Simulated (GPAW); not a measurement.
Runs of GPAW 26.7.0 on Sb. It takes space group R-3m (No. 166, trigonal). Conventional cell: a = 4.308 Å, b = 4.308 Å, c = 11.274 Å, α = 90.00°, β = 90.00°, γ = 120.00°. Sb (site symmetry 3m) has 3 Sb at 2.91 Å as nearest neighbours. 

```csv
task,level,potentials or basis,cell,k mesh,cutoff (eV),maxiter,convergence,optimizer,fmax,max steps,gap on the mesh (eV),pressure (GPa),relaxed volume (Å³/atom),largest force (eV/Å)
single point,PBE,"GPAW PAW data sets (gpaw-data 1.2.1), pw",as given,6 × 6 × 6,450,120,default,-,-,-,none,(b),-,0.06
single point,PBEsol,"PAW data sets generated in the run's folder for this functional, pw","atoms moved at random, drawn with an rms of 0.05 Å",8 × 8 × 8,600,150,-,-,-,-,none,-0.8,-,0.12
relaxation of cell and atoms,PBEsol+D3,"PAW data sets generated in the run's folder for this functional, pw",relaxed,6 × 6 × 6,600,150,density=1e-05 forces=0.0001,BFGS,0.02 eV/Å,60,none,-0.1,29.36,0.02
relaxation of cell and atoms,PBEsol,"PAW data sets generated in the run's folder for this functional, pw",relaxed,6 × 6 × 6,600,150,density=1e-05 forces=0.0001,BFGS,0.02 eV/Å,60,none,0.1,29.96,-
relaxation of cell and atoms,PBEsol+D3(BJ)+ATM,"PAW data sets generated in the run's folder for this functional, pw",relaxed,6 × 6 × 6,600,150,density=1e-05 forces=0.0001,BFGS,0.02 eV/Å,60,none,0.0,(a),-
```

Alike in all rows: no spin polarisation; smearing fermi-dirac 0.05 eV.

Fill in the values left out.

(a) 28.51; (b) 0.9.

Caveats: the real-space grid changes only in steps as the cell moves (some runs); pairwise dispersion overbinds metals, which lowers pressure and volume (some runs); the cutoff is short for stress and forces, so pressures can be off by a GPa or more (some runs).

A k mesh can miss the band edges, and the runs leave out spin-orbit coupling on Sb.

A gap of «none» marks a metal or a gap under the smearing width.

Cost: 5 timed runs behind this (inputs of 2 atoms) took 17 s to 11 min of wall time each (median 7.5 min), on one thread of Intel Xeon Platinum 8488C (Sapphire Rapids) or Intel Xeon at 2.5 GHz (Skylake/Cascade Lake). For example: PBE single point, 17 s; PBEsol cell relaxation, 7 min; PBEsol single point, 8.6 min; PBEsol+D3 cell relaxation, 11 min. This isn't a like-for-like benchmark. The hosts were shared with other jobs, which can slow a run.
